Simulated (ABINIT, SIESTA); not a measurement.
This is a calculation of Mg3Sb2 for SIESTA 5.4.2. 

Contents of Mg3Sb2.fdf:

```
SystemName                      Mg3Sb2
SystemLabel                     Mg3Sb2
NumberOfSpecies                 2
NumberOfAtoms                   5
%block ChemicalSpeciesLabel
  1  51 Sb
  2  12 Mg
%endblock ChemicalSpeciesLabel

LatticeConstant                 1.0 Ang
%block LatticeVectors
     4.5820000000     0.0000000000     0.0000000000
    -2.2910000000     3.9681284001     0.0000000000
     0.0000000000     0.0000000000     7.2440000000
%endblock LatticeVectors
AtomicCoordinatesFormat         Fractional
%block AtomicCoordinatesAndAtomicSpecies
     0.6666666667     0.3333333333     0.7650000000  1  Sb
     0.3333333333     0.6666666667     0.2350000000  1  Sb
     0.0000000000     0.0000000000     0.0000000000  2  Mg
     0.6666666667     0.3333333333     0.3700000000  2  Mg
     0.3333333333     0.6666666667     0.6300000000  2  Mg
%endblock AtomicCoordinatesAndAtomicSpecies

%block kgrid.MonkhorstPack
    7   0   0  0.0
    0   7   0  0.0
    0   0   4  0.0
%endblock kgrid.MonkhorstPack
XC.Functional                   GGA
XC.Authors                      PBEsol
PAO.BasisSize                   DZP
PAO.EnergyShift                 0.003 Ry
Mesh.Cutoff                     800 Ry
OccupationFunction              FD
ElectronicTemperature           0.05 eV
MaxSCFIterations                120
SCF.MustConverge                false
SCF.Mixer.Method                Pulay
SCF.Mixer.Weight                0.25
SCF.Mixer.History               8
SCF.DM.Tolerance                5.0e-05
SCF.H.Tolerance                 1.0e-03 eV
WriteForces                     true
Charge.Mulliken                 end
Charge.Hirshfeld                end
Charge.Voronoi                  end
SaveRho                         true
SaveElectrostaticPotential      true
%block PAO.Basis
  Sb 4
  n=5 0 2
    5.972 0.000
  n=5 1 2
    7.842 0.000
  n=4 2 2
    3.490 0.000
  n=5 2 1
    7.842
  Mg 4
  n=2 0 2
    2.604 0.000
  n=3 0 2
    8.229 0.000
  n=2 1 2
    2.943 0.000
  n=3 1 1
    8.229
%endblock PAO.Basis
```

Potentials or basis: PseudoDojo 0.4 standard (PBEsol files), converted to PSML, two zetas on semicore shells, DZP (energy shift 0.003 Ry; two zetas on semicore shells).

The run is started by

```sh
$ siesta < Mg3Sb2.fdf > Mg3Sb2.out 2>&1
```

Set up the same calculation for ABINIT 10.8.3 (patched build). Potentials or basis there: PseudoDojo NC SR PBEsol v0.4.1 standard, cutoff 1143 eV.

As run (cutoffs and basis follow the program's own potentials, and thresholds, step limits or extra output files can differ):

The input run.abi:

```
pp_dirpath "./"
pseudos "Sb.upf, Mg.upf"

acell 3*1.0
rprim
     8.6587251030     0.0000000000     0.0000000000
    -4.3293625515     7.4986759035     0.0000000000
     0.0000000000     0.0000000000    13.6891760468
ntypat 2
znucl 51 12
natom 5
typat 1 1 2 2 2
xred
     0.6666666667     0.3333333333     0.7650000000
     0.3333333333     0.6666666667     0.2350000000
     0.0000000000     0.0000000000     0.0000000000
     0.6666666667     0.3333333333     0.3700000000
     0.3333333333     0.6666666667     0.6300000000

ecut 42.0

kptopt 1
ngkpt 7 7 4
nshiftk 1
shiftk 0.0 0.0 0.0

ixc -116133

nband 36
occopt 3
tsmear 0.00183747

nstep 100
tolvrs 1.0e-10

iomode 3
prtwf 0
prteig 0
prtebands 0
enunit 1
prtvol 2
prtden 1
prtvha 1
prtvclmb 1
prtpot 1
prtelf 1
```

Potentials or basis: PseudoDojo NC SR PBEsol v0.4.1 standard.

Command:

```console
$ mpirun --bind-to none -np 4 abinit run.abi > log 2>&1
```

Both were run:

|  | SIESTA | ABINIT |
| --- | --- | --- |
| Pressure | 0.9 GPa | -0.5 GPa |

Pressure is positive in compression.

Wall-clock with 5 atoms in the input: PBEsol single point in ABINIT, 1.7 min on 4 MPI ranks of Intel Xeon 6975P-C (Granite Rapids). Time covers all that its run computed. The hosts were shared with other jobs.
